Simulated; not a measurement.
InAs:

```
CELL_PARAMETERS angstrom
-0.02252 2.99791 3.07762
2.95215 0.03168 3.02342
3.02045 3.01201 -0.03662
ATOMIC_POSITIONS crystal
In 0.00000 0.00000 0.00000
As 0.75000 0.75000 0.75000
```

The cell isn't the ideal one: cell strained at random at fixed volume.

| Quantity | Value |
| --- | --- |
| Program | unnamed code |
| Task | relaxation of cell and atoms |
| Functional | revPBE |
| Potentials or basis | built-in PAW |
| Cutoff | 420 eV (not typed: the program's choice for these potentials) |
| k mesh | 6 × 6 × 6 |
| Occupations | fermi-dirac, width 0.15 eV |
| Spin | no spin polarisation |

At the start: volume 27.49 Å³/atom.

Question: How do energy, volume and symmetry change on relaxing?

Answer: It ends after 5 steps and the volume is 30.36 Å³/atom (+10.5 %); space group F-43m (No. 216, to 0.05 Å).

Step by step:
```tsv
step	energy change (eV)	largest force (eV/Å)	volume (Å³)
1	0.0000	0.3332	54.98
2	-0.1044	0.0079	60.92
3	-0.1058	0.0281	60.77
4	-0.1059	0.0003	60.73
5	-0.1071	0.0003	60.73
```

Final structure:
```cif
data_structure
_symmetry_space_group_name_H-M 'P 1'
_symmetry_Int_Tables_number 1
_cell_length_a 4.4124
_cell_length_b 4.4125
_cell_length_c 4.4112
_cell_angle_alpha 60.005
_cell_angle_beta 60.011
_cell_angle_gamma 59.978
_cell_volume 60.73
loop_
_atom_site_label
_atom_site_type_symbol
_atom_site_fract_x
_atom_site_fract_y
_atom_site_fract_z
_atom_site_occupancy
In1 In 0.00000 0.00000 0.00000 1
As1 As 0.75000 0.75000 0.75000 1
```

Caveat: the plane-wave basis is chosen anew once the cell has moved, so the energies of steps on either side of that aren't comparable; the PAW data sets come from PBE, with cores solved anew for the run's functional, which leaves a small shift of forces and pressure.

Run time: the revPBE cell relaxation behind this (2 atoms in its input) took 28 s on one thread of AMD EPYC 9B14 (Zen 4), with a peak memory of 0.52 GiB. Command: `dft run input.yaml --threads 1 --pin off --max-ram 2560MiB --backend cpu --events-out ev --progress --plain --runs-dir out`. The host was shared with other jobs. The program was a development build.
